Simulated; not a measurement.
# Zr$_{2}$Au (I4/mmm) under several functionals

Plane-wave DFT with scalar-relativistic PAW potentials. The same structure was relaxed (cell and atoms, symmetry kept) in separate runs at each level. No spin polarisation.

| level | cutoff (eV) | k mesh | V (Å³/atom) | a (Å) | c (Å) |
| --- | --- | --- | --- | --- | --- |
| LDA | 420 | 18×18×18 | 19.993 | 3.239 | 11.435 |
| r2SCAN | 500 | 18×18×18 | 21.134 | 3.297 | 11.666 |
| PBE | 420 | 18×18×18 | 21.318 | 3.309 | 11.685 |

Task: Where does PBE+D3(BJ) (420 eV, k mesh 18×18×18) fall?

Result: V (Å³/atom) 20.558, a (Å) 3.266, c (Å) 11.564. Its volume is between those of LDA and r2SCAN. The usual order of volumes, LDA < PBE, holds here (19.993, 21.318 Å³/atom). As a rule LDA overbinds; PBE's gradient term for exchange weakens bonds. Adding D3 to PBE changes the volume by -3.6 %; the term is attractive, so it pulls cells in. In metals the pairwise form ignores screening by the conduction electrons and often pulls in too far. r2SCAN lies 0.9 % under PBE in volume.

Spin–orbit coupling is left out, which can shift energies with elements as heavy as these.

Timing: 4 timed runs behind this (inputs of 3 atoms) needed 3.4 to 9.5 min of wall time each, on one thread of Arm Neoverse V1 or Arm Neoverse V2. For example: LDA cell relaxation, 3.4 min; r2SCAN cell relaxation, 9.5 min. The times give a sense of scale, and aren't a controlled comparison. The hosts were shared, and the program was a development build.
